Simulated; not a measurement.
A relaxation computed with an electronic-structure code, from input to last step.

```yaml
crystal:
  lattice:
    - [3.522, 0.0, 0.0]
    - [0.0, 3.522, 0.0]
    - [0.0, 0.0, 3.522]
  atoms:
    - { symbol: Li, position: [0.5, 0.5, 0.5] }
    - { symbol: Pb, position: [0.0, 0.0, 0.0] }
basis:
  ecutwfc: 420
kpoints:
  mp_grid: { grid: [12, 12, 12] }
hamiltonian:
  xc: pbe
scf:
  occupations: { method: gaussian, width: 0.1 }
output:
  forces: true
  stress: true
  eigenvalues: true
  write_density: true
  write_potential: true
  elf: true
  volumetric_format: npy
relax:
  adjacent_minimum: "off"
  f_tol: 0.005
  max_steps: 80
  cell: { stress_tol: 0.05 }
```

```bash
dft run input.yaml --threads 1 --pin off --max-ram 2560MiB --backend cpu --events-out ev --progress --plain --runs-dir out
```

These are results of an electronic-structure code, DFT PBE, scalar-relativistic, plane waves, PAW, not measurements.

Of 4 frames 3 are shown, positions in Å and forces in eV/Å; the SCF threshold varies from step to step. Steps run on the plane waves of an earlier cell, with a Pulay correction in the pressure. The basis is chosen afresh for the last frame, the zero of the energies, and at times for earlier ones too; energy and pressure step there, also at an unchanged geometry.

```xyz
2
Lattice="3.5220 0.0000 0.0000 0.0000 3.5220 0.0000 0.0000 0.0000 3.5220" Properties=species:S:1:pos:R:3:forces:R:3 pbc="T T T" step=1 free_energy_over_end_meV_per_atom=4.79 pressure_GPa=1.59
Li    1.7610    1.7610    1.7610    0.0000    0.0000    0.0000
Pb    0.0000    0.0000    0.0000    0.0000    0.0000    0.0000
2
Lattice="3.5898 0.0000 0.0000 0.0000 3.5898 0.0000 0.0000 0.0000 3.5898" Properties=species:S:1:pos:R:3:forces:R:3 pbc="T T T" step=2 free_energy_over_end_meV_per_atom=0.47 pressure_GPa=-0.39
Li    1.7949    1.7949    1.7949    0.0000    0.0000    0.0000
Pb    0.0000    0.0000    0.0000    0.0000    0.0000    0.0000
2
Lattice="3.5761 0.0000 0.0000 0.0000 3.5761 0.0000 0.0000 0.0000 3.5761" Properties=species:S:1:pos:R:3:forces:R:3 pbc="T T T" step=4 free_energy_over_end_meV_per_atom=0.00 pressure_GPa=-0.03
Li    1.7881    1.7881    1.7881    0.0000    0.0000    0.0000
Pb    0.0000    0.0000    0.0000    0.0000    0.0000    0.0000
```

Spin–orbit coupling is left out, which can shift energies with elements as heavy as these.